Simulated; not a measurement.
Runs of the program on CuO. The typed cell holds 2 atoms: a = 2.993 Å, b = 2.993 Å, c = 2.993 Å, α = 60.00°, β = 60.00°, γ = 60.00°. The cell comes from a database or a generator and needn't be the stable form of this composition.

```csv
level,share of exact exchange,gap on the mesh (eV),pressure (GPa),largest force (eV/Å)
HSE06,0.25,none,12.1,0.63
HSE06 form with a typed share of exact exchange,0.1,none,15.8,(b)
HSE06 form with a typed share of exact exchange,0.15,none,14.6,0.76
HSE06 form with a typed share of exact exchange,0.5,none,(a),1.04
HSE06 form with a typed share of exact exchange,0.35,none,10.3,0.64
```

Alike in all rows: task single point; potentials or basis built-in PAW; no spin polarisation; cell atom 2 moved 0.45 Å; k mesh 6 × 6 × 6; cutoff (eV) 420; smearing fermi-dirac 0.05 eV; the mesh is coarse, so values aren't converged.

Estimate the missing entries.

(a) 8.6; (b) 0.80.

Caveats: all runs use coarse meshes; an odd number of electrons without spin polarisation forces a metal; a magnetic or distorted state may lie lower; the run has no spin polarisation; the PAW data sets come from PBE, with cores solved anew for the run's functional, which leaves a small shift of forces and pressure; the thresholds are loose for stress.

A gap of «none» marks a metal or a gap under the smearing width.

Timing: 5 timed runs behind this (inputs of 2 atoms) took 33 s to 2.1 min of wall time each (median 42 s), on 2 threads of Arm Neoverse V1. Of these: HSE06 single point, 42 s. Launch command: `dft run input.yaml --threads 2 --pin off --max-ram 5632MiB --backend cpu --events-out ev --progress --plain --runs-dir out`. The hosts were shared with other jobs. The program was a development build.
